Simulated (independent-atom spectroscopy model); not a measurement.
Simulated microprobe data: single-scattering Monte Carlo (8000 tracks, Dirac elastic cross sections, Joy-Luo stopping), k-ratios against notional pure-element standards, absorption on the way out, no fluorescence or Coster-Kronig feeding. H to Be give no line.

Question: At 10 keV and take-off angle 40° a compound of density 4.866 g/cm³ gives the k-ratios Ca Kα 0.333, Pb Mα 0.637. It holds only these elements. What is its simplest formula?

Answer: The composition follows by iterating the matrix correction: Ca₂Pb, with mass fractions Ca 27.9 %, Pb 72.1 %. The matrix corrections, mass fraction over k-ratio, are Ca 0.84, Pb 1.13; the escaping fractions of the generated X-rays are Ca 0.88, Pb 0.90.

Run: 0.45 s of CPU time on 1 thread of Intel(R) Xeon(R) Processor @ 2.60GHz (shared host), peak memory 0.87 GiB. The time includes the standards where they had not yet been cached.
